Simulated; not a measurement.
ZrO2 (Fm-3m) from a database of computed structures (r2SCAN geometry), in the program:

```cif
data_structure
_symmetry_space_group_name_H-M 'Fm-3m'
_symmetry_Int_Tables_number 225
_cell_length_a 5.0894
_cell_length_b 5.0894
_cell_length_c 5.0894
_cell_angle_alpha 90.000
_cell_angle_beta 90.000
_cell_angle_gamma 90.000
_cell_volume 131.83
loop_
_atom_site_label
_atom_site_type_symbol
_atom_site_symmetry_multiplicity
_atom_site_Wyckoff_symbol
_atom_site_fract_x
_atom_site_fract_y
_atom_site_fract_z
_atom_site_occupancy
Zr1 Zr 4 a 0.00000 0.00000 0.00000 1
O1 O 8 c 0.25000 0.75000 0.75000 1
```

G0W0@PBE with 244 empty bands, a screening cutoff of 220 eV and a 6×6×6 mesh (PAW, contour deformation) gives 4.856 eV over the mesh points, from a PBE gap of 3.361 eV; it sums over 256 bands with 259 plane waves in the screening and a wave cutoff of 420 eV. G0W0 here is at a finite number of bands, screening cutoff and k mesh, not at the basis limit. The values are computed, spin-unpolarised, and not measurements.

(1) Estimate the gap with frequency model Godby-Needs pole.

(2) Estimate the gap with starting point r2SCAN.

(3) Estimate the gap with starting point HSE06.

Answers

(1) 4.772 eV (-0.084 eV), from a Kohn-Sham gap of 3.361 eV.

(2) 4.995 eV (+0.139 eV), from a Kohn-Sham gap of 3.886 eV.

(3) 5.458 eV (+0.602 eV), from a Kohn-Sham gap of 4.980 eV.

Time and hardware: 4 timed runs behind this (inputs of 3 atoms) needed 34 to 84 s of wall time each, on one NVIDIA H100 GPU, with 2 threads of AMD EPYC 7R13 (Zen 3). The hosts were shared, so the times are rough. The program was a development build.
